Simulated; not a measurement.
A crystal relaxed with r2SCAN has space group Cmmm (No. 65) and a = 7.689 Å, b = 11.120 Å, c = 3.956 Å.

```csv
atom,site,x,y,z
Xx,2a,0.0000,0.0000,0.0000
Xx,4f,0.2500,0.7500,0.5000
Ta,2b,0.5000,0.0000,0.0000
O,2c,0.5000,0.0000,0.5000
O,8p,0.3095,0.8770,0.0000
O,4j,0.5000,0.3699,0.5000
```

The r2SCAN gap is indirect, 4.09 eV (Y to S), below the direct gap of 4.29 eV at Z. The lowest empty level at Γ lies only 13 meV higher, so the place of the conduction bottom isn't settled. With HSE06 the valence top lies at Y and the conduction bottom at S, 5.10 eV higher; the smallest vertical gap, at Z, is 5.33 eV. The lowest empty level at Γ lies only 5 meV higher, so the place of the conduction bottom isn't settled. Meshes: r2SCAN 4×4×6, HSE06 2×2×4. r2SCAN's ε∞ is 4.3, 4.4 and 4.5 along x, y and z.

Question: Which element is Xx?
A. La
B. Sc
C. Lu
D. Y

Answer: A. Xx is La: La₃TaO₇ (Cmmm) from a database of computed structures. La has 8 O at 2.45–2.75 Å; La has 6 O at 2.34–2.47 Å; Ta has 6 O at 1.98–2.00 Å; O has 2 Ta at 1.98 Å; O has 1 Ta at 2.00 Å and 3 La at 2.47–2.75 Å; O has 4 La at 2.34–2.45 Å.

The values are computed, spin-unpolarised, and not measurements.

No spin-orbit coupling is included; it can move band edges with weight on the heavy atoms by tenths of an eV.

The meshes of the hybrids are coarse, so their gaps aren't converged to the digits shown.

For a response run the program warns that the ground state's bands aren't all converged, so ε∞ carries an extra error.

Timing: 7 timed runs behind this (inputs of 11 atoms) needed 7.7 to 81 s of wall time each (median 14 s), on one NVIDIA H100 GPU, with 2 threads of AMD EPYC 7R13 (Zen 3). Of these: r2SCAN single point, 7.8 s; r2SCAN relaxation, 14 s; HSE06 single point, 45 s. Each time covers all that its run computed. The hosts were shared, so the times are rough. The program was a development build.
